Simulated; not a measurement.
MnIr:

```
CELL_PARAMETERS angstrom
1.32460 0.76476 4.23986
-1.32460 0.76476 4.23986
0.00000 -1.52951 4.23986
ATOMIC_POSITIONS crystal
Ir 0.00000 0.00000 0.00000
Mn 0.50000 0.50000 0.50000
```

The cell comes from a database or a generator and needn't be the stable form of this composition.

Program: an electronic-structure code. Alike in all runs: task single point; level PBEsol; potentials or basis built-in PAW; cell as given; cutoff (eV) 420; smearing fermi-dirac 0.05 eV.

Order these runs on this cell by their pressure, lowest first.
A. spin collinear, ferromagnetic start; fixed moment (μB) 5.8; k mesh 10 × 10 × 10
B. spin collinear, program default start; fixed moment (μB) 0.0; k mesh 10 × 10 × 10
C. spin collinear, ferromagnetic start; fixed moment (μB) 2.3; k mesh 10 × 10 × 10
D. spin collinear, ferromagnetic start; fixed moment (μB) 9.2; k mesh 10 × 10 × 10
E. spin collinear, ferrimagnetic start; k mesh 12 × 12 × 12

B (-12.0 GPa), E (-7.8 GPa), C (1.0 GPa), A (48.2 GPa), D (153.3 GPa).

Caveats: the PAW data sets come from PBE, with cores solved anew for the run's functional, which leaves a small shift of forces and pressure; the total moment is fixed, so each spin has its own Fermi level (some runs); the thresholds are loose for stress (some runs); the pressure on the cell as given is tens of GPa (some runs).

Timing: 5 timed runs behind this (PBEsol single point; inputs of 2 atoms) needed 8.5 to 48 s of wall time each (median 11 s), on 2 threads of Intel Xeon at 2.5 GHz (Skylake/Cascade Lake). Launch command: `dft run input.yaml --threads 2 --pin off --max-ram 5632MiB --backend cpu --events-out ev --progress --plain --runs-dir out`. The hosts were shared, and the program was a development build.
